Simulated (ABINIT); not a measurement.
# Cu3Pd (Pm-3m) in ABINIT: equation of state with r2SCAN

Aim: the equation of state of Cu3Pd with r2SCAN.

Program: ABINIT 10.8.3 (patched build). These are calculated values, not measurements. Logs are shortened: lines on timing, memory, paths and dates and some standing lists are left out, and cuts for length are marked. The log counts tension as positive stress, the text compression.

## (1) The structure

The structure is cubic, space group Pm-3m (No. 221). Conventional cell: a = 3.690 Å, b = 3.690 Å, c = 3.690 Å, α = 90.00°, β = 90.00°, γ = 90.00°. Pd (site symmetry m-3m) is surrounded by 12 Cu at 2.61 Å. Cu (site symmetry 4/mmm) has 4 Pd at 2.61 Å and 8 Cu at 2.61 Å as nearest neighbours.

## (2) Equation of state, r2SCAN

run.abi

```
ndtset 7
scalecart1 3*0.9795861087
scalecart2 3*0.9864848297
scalecart3 3*0.9932883884
scalecart4 3*1.0000000000
scalecart5 3*1.0066227096
scalecart6 3*1.0131594038
scalecart7 3*1.0196128224

pp_dirpath "./"
pseudos "Pd.GGA_PBE-JTH.xml, Cu.GGA_PBE-JTH.xml"

acell 3*1.0 Angstrom
rprim
     3.6900000000     0.0000000000     0.0000000000
     0.0000000000     3.6900000000     0.0000000000
     0.0000000000     0.0000000000     3.6900000000
ntypat 2
znucl 46 29
natom 4
typat 1 2 2 2
xred
     0.0000000000     0.0000000000     0.0000000000
     0.5000000000     0.5000000000     0.0000000000
     0.5000000000     0.0000000000     0.5000000000
     0.0000000000     0.5000000000     0.5000000000

ecut 31.0
pawecutdg 53.0

kptopt 1
ngkpt 5 5 5
nshiftk 1
shiftk 0.0 0.0 0.0

ixc -497498
usekden 1
pawxcdev 0

nband 45
occopt 3
tsmear 0.05 eV

nstep 100
tolvrs 1.0e-7

iomode 3
prtwf 0
prtden 0
prteig 0
prtebands 0
enunit 1
```

Potentials or basis: JTH PAW PBE v2.0.

The run is started by

```sh
$ mpirun --bind-to none -np 4 abinit run.abi > log 2>&1
```

run.abo:

```text
.Version 10.8.3 of ABINIT
 DATASET    1 : space group Pm -3 m (#221); Bravais cP (primitive cubic)
================================================================================
 Values of the parameters that define the memory need for DATASET  1.
     intxc =       0    ionmov =       0      iscf =      17    lmnmax =      18
     lnmax =       6     mgfft =      36  mpssoang =       3    mqgrid =    3001
     natom =       4  nloc_mem =       2    nspden =       1   nspinor =       1
    nsppol =       1      nsym =      48    n1xccc =       1    ntypat =       2
    occopt =       3   xclevel =       2
       mpw =        2641          nfft =       46656          nkpt =          10
Pmy_natom=         1
 PAW method is used; the additional fine FFT grid is defined by:
   mgfftf=        48    nfftf =    110592
================================================================================
================================================================================
[... 77 lines left out ...]
================================================================================
 Values of the parameters that define the memory need for DATASET  7.
     intxc =       0    ionmov =       0      iscf =      17    lmnmax =      18
     lnmax =       6     mgfft =      36  mpssoang =       3    mqgrid =    3001
     natom =       4  nloc_mem =       2    nspden =       1   nspinor =       1
    nsppol =       1      nsym =      48    n1xccc =       1    ntypat =       2
    occopt =       3   xclevel =       2
       mpw =        2986          nfft =       46656          nkpt =          10
Pmy_natom=         1
 PAW method is used; the additional fine FFT grid is defined by:
   mgfftf=        48    nfftf =    110592
================================================================================
================================================================================

--------------------------------------------------------------------------------
------------- Echo of variables that govern the present computation ------------
--------------------------------------------------------------------------------
 -outvars: echo values of preprocessed input variables --------
            acell      1.8897261259E+00  1.8897261259E+00  1.8897261259E+00 Bohr
              amu      1.06420000E+02  6.35460000E+01
             ecut      3.10000000E+01 Hartree
           enunit           1
              ixc     -497498
           jdtset        1    2    3    4    5    6    7
         kptrlatt        5    0    0      0    5    0      0    0    5
          kptrlen1     3.41537076E+01
          kptrlen2     3.43942346E+01
          kptrlen3     3.46314437E+01
          kptrlen4     3.48654470E+01
          kptrlen5     3.50963508E+01
          kptrlen6     3.53242555E+01
          kptrlen7     3.55492568E+01
            natom           4
            nband          45
           ndtset           7
            ngfft          36      36      36
          ngfftdg          48      48      48
             nkpt          10
            nstep         100
             nsym          48
           ntypat           2
           occopt           3
        pawecutdg      5.30000000E+01 Hartree
         pawxcdev           0
           prtden           0
        prtebands           0
           prteig           0
          prtkden           1
            prtwf           0
            rprim1     3.6146727411E+00  0.0000000000E+00  0.0000000000E+00
                       0.0000000000E+00  3.6146727411E+00  0.0000000000E+00
                       0.0000000000E+00  0.0000000000E+00  3.6146727411E+00
            rprim2     3.6401290216E+00  0.0000000000E+00  0.0000000000E+00
                       0.0000000000E+00  3.6401290216E+00  0.0000000000E+00
                       0.0000000000E+00  0.0000000000E+00  3.6401290216E+00
            rprim3     3.6652341532E+00  0.0000000000E+00  0.0000000000E+00
                       0.0000000000E+00  3.6652341532E+00  0.0000000000E+00
                       0.0000000000E+00  0.0000000000E+00  3.6652341532E+00
            rprim4     3.6900000000E+00  0.0000000000E+00  0.0000000000E+00
                       0.0000000000E+00  3.6900000000E+00  0.0000000000E+00
                       0.0000000000E+00  0.0000000000E+00  3.6900000000E+00
            rprim5     3.7144377984E+00  0.0000000000E+00  0.0000000000E+00
                       0.0000000000E+00  3.7144377984E+00  0.0000000000E+00
                       0.0000000000E+00  0.0000000000E+00  3.7144377984E+00
            rprim6     3.7385582000E+00  0.0000000000E+00  0.0000000000E+00
                       0.0000000000E+00  3.7385582000E+00  0.0000000000E+00
                       0.0000000000E+00  0.0000000000E+00  3.7385582000E+00
            rprim7     3.7623713147E+00  0.0000000000E+00  0.0000000000E+00
                       0.0000000000E+00  3.7623713147E+00  0.0000000000E+00
                       0.0000000000E+00  0.0000000000E+00  3.7623713147E+00
          spgroup         221
           tolvrs      1.00000000E-07
           tsmear      1.83746611E-03 Hartree
            typat      1  2  2  2
          usekden           1
           useylm           1
           xangst1     0.0000000000E+00  0.0000000000E+00  0.0000000000E+00
                       1.8073363706E+00  1.8073363706E+00  0.0000000000E+00
                       1.8073363706E+00  0.0000000000E+00  1.8073363706E+00
                       0.0000000000E+00  1.8073363706E+00  1.8073363706E+00
           xangst2     0.0000000000E+00  0.0000000000E+00  0.0000000000E+00
                       1.8200645108E+00  1.8200645108E+00  0.0000000000E+00
                       1.8200645108E+00  0.0000000000E+00  1.8200645108E+00
                       0.0000000000E+00  1.8200645108E+00  1.8200645108E+00
           xangst3     0.0000000000E+00  0.0000000000E+00  0.0000000000E+00
                       1.8326170766E+00  1.8326170766E+00  0.0000000000E+00
                       1.8326170766E+00  0.0000000000E+00  1.8326170766E+00
                       0.0000000000E+00  1.8326170766E+00  1.8326170766E+00
           xangst4     0.0000000000E+00  0.0000000000E+00  0.0000000000E+00
                       1.8450000000E+00  1.8450000000E+00  0.0000000000E+00
                       1.8450000000E+00  0.0000000000E+00  1.8450000000E+00
                       0.0000000000E+00  1.8450000000E+00  1.8450000000E+00
           xangst5     0.0000000000E+00  0.0000000000E+00  0.0000000000E+00
[... 24 lines left out ...]
                       3.4865447023E+00  3.4865447023E+00  0.0000000000E+00
                       3.4865447023E+00  0.0000000000E+00  3.4865447023E+00
                       0.0000000000E+00  3.4865447023E+00  3.4865447023E+00
            xcart5     0.0000000000E+00  0.0000000000E+00  0.0000000000E+00
                       3.5096350754E+00  3.5096350754E+00  0.0000000000E+00
                       3.5096350754E+00  0.0000000000E+00  3.5096350754E+00
                       0.0000000000E+00  3.5096350754E+00  3.5096350754E+00
            xcart6     0.0000000000E+00  0.0000000000E+00  0.0000000000E+00
                       3.5324255519E+00  3.5324255519E+00  0.0000000000E+00
                       3.5324255519E+00  0.0000000000E+00  3.5324255519E+00
                       0.0000000000E+00  3.5324255519E+00  3.5324255519E+00
            xcart7     0.0000000000E+00  0.0000000000E+00  0.0000000000E+00
                       3.5549256843E+00  3.5549256843E+00  0.0000000000E+00
                       3.5549256843E+00  0.0000000000E+00  3.5549256843E+00
                       0.0000000000E+00  3.5549256843E+00  3.5549256843E+00
             xred      0.0000000000E+00  0.0000000000E+00  0.0000000000E+00
                       5.0000000000E-01  5.0000000000E-01  0.0000000000E+00
                       5.0000000000E-01  0.0000000000E+00  5.0000000000E-01
                       0.0000000000E+00  5.0000000000E-01  5.0000000000E-01
            znucl       46.00000   29.00000

================================================================================

 chkinp: Checking input parameters for consistency, jdtset=   1.

 chkinp: Checking input parameters for consistency, jdtset=   2.
[... 36 lines left out ...]
 getcut: wavevector=  0.0000  0.0000  0.0000  ngfft=  48  48  48
         ecut(hartree)=     53.000   => boxcut(ratio)=   2.14422

--- Pseudopotential description ------------------------------------------------
- pspini: atom type   1  psp file is ./Pd.GGA_PBE-JTH.xml
 Pseudopotential format is: paw10
 basis_size (lnmax)=  6 (lmn_size= 18), orbitals=   0   0   1   1   2   2
 Spheres core radius: rc_sph= 2.51164926
 Shapefunction is SIN type: shapef(r)=[sin(pi*r/rshp)/(pi*r/rshp)]**2
 Radius for shape functions =  2.51164926
 Compensation charge density is not taken into account in XC energy/potential

- pspini: atom type   2  psp file is ./Cu.GGA_PBE-JTH.xml
 Pseudopotential format is: paw10
 basis_size (lnmax)=  6 (lmn_size= 18), orbitals=   0   0   1   1   2   2
 Spheres core radius: rc_sph= 2.00090475
 Shapefunction is SIN type: shapef(r)=[sin(pi*r/rshp)/(pi*r/rshp)]**2
 Radius for shape functions =  1.80603571
 Compensation charge density is not taken into account in XC energy/potential

   1.17878244E+04                                ecore*ucvol(ha*bohr**3)
--------------------------------------------------------------------------------

================================================================================

--- !BeginCycle
iteration_state: {dtset: 1, }
solver: {iscf: 17, nstep: 100, nline: 4, wfoptalg: 10, }
tolerances: {tolvrs: 1.00E-07, }
...
[... 1483 lines left out ...]
-Cartesian components of stress tensor (GPa)         [Pressure= -9.6738E+00 GPa]
- sigma(1 1)=  9.67375865E+00  sigma(3 2)=  0.00000000E+00
- sigma(2 2)=  9.67375865E+00  sigma(3 1)=  0.00000000E+00
- sigma(3 3)=  9.67375865E+00  sigma(2 1)=  0.00000000E+00

== END DATASET(S) ==============================================================
================================================================================

 -outvars: echo values of variables after computation  --------
            acell      1.8897261259E+00  1.8897261259E+00  1.8897261259E+00 Bohr
           etotal1    -6.9148812665E+02
           etotal2    -6.9149001915E+02
           etotal3    -6.9149099314E+02
           etotal4    -6.9149111569E+02
           etotal5    -6.9149047208E+02
           etotal6    -6.9148916532E+02
           etotal7    -6.9148727659E+02
            fcart1    -0.0000000000E+00 -0.0000000000E+00 -0.0000000000E+00
                      -0.0000000000E+00 -0.0000000000E+00 -0.0000000000E+00
                      -0.0000000000E+00 -0.0000000000E+00 -0.0000000000E+00
                      -0.0000000000E+00 -0.0000000000E+00 -0.0000000000E+00
            fcart2    -0.0000000000E+00 -0.0000000000E+00 -0.0000000000E+00
                      -0.0000000000E+00 -0.0000000000E+00 -0.0000000000E+00
                      -0.0000000000E+00 -0.0000000000E+00 -0.0000000000E+00
                      -0.0000000000E+00 -0.0000000000E+00 -0.0000000000E+00
            fcart3    -0.0000000000E+00 -0.0000000000E+00 -0.0000000000E+00
                      -0.0000000000E+00 -0.0000000000E+00 -0.0000000000E+00
[... 66 lines left out ...]
                       1.8450000000E+00  1.8450000000E+00  0.0000000000E+00
                       1.8450000000E+00  0.0000000000E+00  1.8450000000E+00
                       0.0000000000E+00  1.8450000000E+00  1.8450000000E+00
           xangst5     0.0000000000E+00  0.0000000000E+00  0.0000000000E+00
                       1.8572188992E+00  1.8572188992E+00  0.0000000000E+00
                       1.8572188992E+00  0.0000000000E+00  1.8572188992E+00
                       0.0000000000E+00  1.8572188992E+00  1.8572188992E+00
           xangst6     0.0000000000E+00  0.0000000000E+00  0.0000000000E+00
                       1.8692791000E+00  1.8692791000E+00  0.0000000000E+00
                       1.8692791000E+00  0.0000000000E+00  1.8692791000E+00
                       0.0000000000E+00  1.8692791000E+00  1.8692791000E+00
           xangst7     0.0000000000E+00  0.0000000000E+00  0.0000000000E+00
                       1.8811856573E+00  1.8811856573E+00  0.0000000000E+00
                       1.8811856573E+00  0.0000000000E+00  1.8811856573E+00
                       0.0000000000E+00  1.8811856573E+00  1.8811856573E+00
             xred      0.0000000000E+00  0.0000000000E+00  0.0000000000E+00
                       5.0000000000E-01  5.0000000000E-01  0.0000000000E+00
                       5.0000000000E-01  0.0000000000E+00  5.0000000000E-01
                       0.0000000000E+00  5.0000000000E-01  5.0000000000E-01
 Calculation completed.
```

Run time: 9.8 min. Hardware: 4 MPI ranks of Intel Xeon Platinum 8488C (Sapphire Rapids), shared host; peak memory 0.68 GiB.

Results:

| Property | Result |
| --- | --- |
| Equilibrium volume | 12.47 Å³/atom |
| Bulk modulus | 168 GPa |
| Pressure derivative of the bulk modulus | 4.7 (rough: it moves with the points fitted) |

Energy against volume, from the lowest point:
```csv
volume (Å³/atom),energy (meV/atom)
11.807,20.33
12.058,7.46
12.310,0.83
12.561,0.00
12.812,4.38
13.063,13.27
13.315,26.12
```

Caveat: pressures at fixed basis lie under the slope of the energies; the PAW data sets were made with another functional, which shifts forces and pressure a little.
